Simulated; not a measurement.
# InGaAs2: how the settings move a single-point run

How sensitive is a single-point run of InGaAs2 to its settings? A reference run comes first, then five runs with altered input.

Method: reference: DFT, PBE, plane waves, PAW.

1 further run of the same task is left out (it didn't finish). Runs told in other sessions of the task aren't counted.

## 1. The system as given

It takes space group P-4m2 (No. 115, tetragonal). Conventional cell: a = 4.156 Å, b = 4.156 Å, c = 5.914 Å, α = 90.00°, β = 90.00°, γ = 90.00°. In (site symmetry -4m2) has 4 As at 2.62 Å in its first shell of neighbours. Ga (site symmetry -4m2) has 4 As at 2.48 Å in its first shell of neighbours. As (site symmetry 2mm) has 2 Ga at 2.48 Å and 2 In at 2.62 Å in its first shell of neighbours.

As a file:

```cif
data_structure
_symmetry_space_group_name_H-M 'P-4m2'
_symmetry_Int_Tables_number 115
_cell_length_a 4.1560
_cell_length_b 4.1560
_cell_length_c 5.9135
_cell_angle_alpha 90.000
_cell_angle_beta 90.000
_cell_angle_gamma 90.000
_cell_volume 102.14
loop_
_atom_site_label
_atom_site_type_symbol
_atom_site_symmetry_multiplicity
_atom_site_Wyckoff_symbol
_atom_site_fract_x
_atom_site_fract_y
_atom_site_fract_z
_atom_site_occupancy
In1 In 1 d 0.00000 0.00000 0.50000 1
Ga1 Ga 1 b 0.50000 0.50000 0.00000 1
As1 As 2 g 0.50000 0.00000 0.76993 1
```

## 2. Reference

Contents of input.yaml:

```yaml
crystal:
  lattice:
    - [4.1559955089, 0.0, 0.0]
    - [0.0, 4.1559955089, 0.0]
    - [0.0, 0.0, 5.9135293984]
  atoms:
    - { symbol: In, position: [0.0, 0.0, 0.5] }
    - { symbol: Ga, position: [0.5, 0.5, 0.0] }
    - { symbol: As, position: [0.5, 0.0, 0.769927932] }
    - { symbol: As, position: [0.0, 0.5, 0.230072068] }
kpoints:
  mp_grid: { grid: [4, 4, 4] }
hamiltonian:
  xc: pbe
scf:
  occupations: { method: fermi_dirac, width: 0.02 }
  n_extra_bands: 5
output:
  forces: true
  stress: true
  eigenvalues: true
```

The run is started by

```console
> dft run input.yaml --threads 4 --pin off --max-ram 4608MiB --backend cpu --events-out ev --progress --plain --runs-dir out
```

## 3. Changing settings: ecutwfc 500

Edit input.yaml of step 2 so:

```diff
@@ -21 +21,3 @@
   eigenvalues: true
+basis:
+  ecutwfc: 500
```

## 4. Changing settings: occupations.method gaussian, occupations.width 0.2

Edit input.yaml of step 2 so:

```diff
@@ -15,3 +15,3 @@
 scf:
-  occupations: { method: fermi_dirac, width: 0.02 }
+  occupations: { method: gaussian, width: 0.2 }
   n_extra_bands: 5
```

## 5. Changed: ecutwfc 250

Edit input.yaml of step 2 so:

```diff
@@ -21 +21,3 @@
   eigenvalues: true
+basis:
+  ecutwfc: 250
```

## 6. Changing settings: occupations.method tetrahedron, width left out

Edit input.yaml of step 2 so:

```diff
@@ -15,3 +15,3 @@
 scf:
-  occupations: { method: fermi_dirac, width: 0.02 }
+  occupations: { method: tetrahedron }
   n_extra_bands: 5
```

## 7. Changing settings: occupations.method methfessel_paxton, occupations.width 0.05

Edit input.yaml of step 2 so:

```diff
@@ -15,3 +15,3 @@
 scf:
-  occupations: { method: fermi_dirac, width: 0.02 }
+  occupations: { method: methfessel_paxton, width: 0.05 }
   n_extra_bands: 5
```

Before running it: what results should come out? Wanted: for each run, ending; energy change; pressure; gap; force.

The runs gave:

| run | ending | energy change | pressure (GPa) | gap (eV) | force (eV/Å) | cycles | time |
| --- | --- | --- | --- | --- | --- | --- | --- |
| reference | converged | 0 | 2.6 | 0.00 | 0.03 | 7 | 2.8 s |
| 1: ecutwfc 500 | converged | -1.0 meV/atom | 2.6 | 0.00 | 0.03 | 7 | 3.6 s |
| 2: occupations.method gaussian, occupations.width 0.2 | converged | -0.2 meV/atom (σ→0) | 2.6 | 0.00 | 0.02 | 7 | 2.5 s |
| 3: ecutwfc 250 | converged | +885.7 meV/atom | 2.2 | 0.00 | 0.05 | 7 | 1.6 s |
| 4: occupations.method tetrahedron, width left out | converged | +0.1 meV/atom (σ→0) | 2.6 | 0.00 | 0.03 | 9 | 3 s |
| 5: occupations.method methfessel_paxton, occupations.width 0.05 | converged | 0.0 meV/atom (σ→0) | 2.6 | 0.00 | 0.03 | 7 | 2.8 s |

Residual by cycle in the longest SCF loop of each run; runs are numbered as in the table. The quantity is the density residual dr2, in eV.

```csv
cycle,reference,run 1,run 2,run 3,run 4,run 5
1,0.00497,0.00502,0.00487,0.0581,0.00497,0.00497
2,0.00317,0.00299,0.00107,0.266,0.00186,0.00267
3,4.8e-5,5.3e-5,1.8e-4,0.00776,4.5e-4,4.8e-5
4,6.7e-6,5.4e-6,3.5e-5,0.00229,1.2e-4,7.0e-6
5,5.9e-7,5.4e-7,7.3e-6,2.2e-5,3.8e-5,4.9e-7
6,1.7e-7,1.5e-7,5.2e-7,3.8e-6,6.3e-6,1.2e-7
7,3.0e-9,2.5e-9,9.0e-8,3.6e-8,1.9e-6,2.5e-9
8,-,-,-,-,2.2e-7,-
9,-,-,-,-,3.8e-8,-
```

What this shows: Semilocal functionals close small gaps, so the missing gap need not be the real solid's. Run 3 ran under the cutoff that the potentials recommend, as the log warns, so basis error is mixed into its values, and swamps them where the cutoff is far short. Of the variants the dearest is «ecutwfc 500» (3.6 s), the cheapest «ecutwfc 250» (1.6 s), on a shared host.

Cost: 6 timed runs behind this (inputs of 4 atoms) took 1.6 to 3.6 s of wall time each (median 2.8 s), on 4 threads of Arm Neoverse N1. For example: PBE single point, 2.8 s. The machines were shared, so the times are rough. The program was a development build.
